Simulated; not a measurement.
**HfS3: a faulty run and its cure**

Someone meant to compute HfS3 with PBE, plane waves and PAW and wrote this input.

```yaml
crystal:
  lattice:
    - [5.1340115123, 0.0, 0.0]
    - [0.0, 3.59888445, 0.0]
    - [-1.205881944, 0.0, 9.0894540011]
  atoms:
    - { symbol: Hf, position: [0.28558485, 0.75, 0.65135954] }
    - { symbol: Hf, position: [0.71441515, 0.25, 0.34864046] }
    - { symbol: S, position: [0.87572904, 0.75, 0.17818478], spin: 2.0 }
    - { symbol: S, position: [0.12427096, 0.25, 0.82181522] }
    - { symbol: S, position: [0.23770236, 0.25, 0.44809899] }
    - { symbol: S, position: [0.76229764, 0.75, 0.55190101] }
    - { symbol: S, position: [0.52715722, 0.25, 0.82195145] }
    - { symbol: S, position: [0.47284278, 0.75, 0.17804855] }
basis:
  ecutwfc: 420
kpoints:
  mp_grid: { grid: [6, 8, 4] }
hamiltonian:
  xc: pbe
scf:
  occupations: { method: gaussian, width: 0.02 }
output:
  forces: true
  stress: true
  eigenvalues: true
  populations: true
magnetization:
  spin_polarized: false
```

Command:

```bash
dft run input.yaml --threads 2 --pin off --max-ram 5120MiB --backend cpu --events-out ev --progress --plain --runs-dir out
```

From the log:

```text
Error: inconsistent input (magnetization.spin_polarized): false but per-atom `spin:`, `per_species`, `initial_magnetization`, `magnetic_field`, or `spin_locking` is set
```

**Question.** Which fault does the input hold?
A. Starting moments without spin polarisation
B. Fixed occupations on a metal
C. A relaxation cut at too few steps
D. A Hubbard U on a shell that the atom lacks
E. An atom left out of the cell, with fixed occupations

**Answer.** A. Moments need two spin channels. The cure is the moments removed, as this run is meant to be without spin (a magnetic crystal would need spin polarisation switched on instead).

Fix:

```diff
 crystal:
   atoms:
-    - { symbol: S, position: [0.87572904, 0.75, 0.17818478], spin: 2.0 }
+    - { symbol: S, position: [0.87572904, 0.75, 0.17818478] }
-magnetization:
-  spin_polarized: false
```

The mended run converges, with a pressure of 2.15 GPa, a largest force of 0.461 eV/Å, a gap on the mesh of 1.11 eV.

Time of the mended run: 24 s on 2 threads of Intel(R) Xeon(R) Processor @ 2.70GHz, on a shared host, peak memory 0.73 GiB.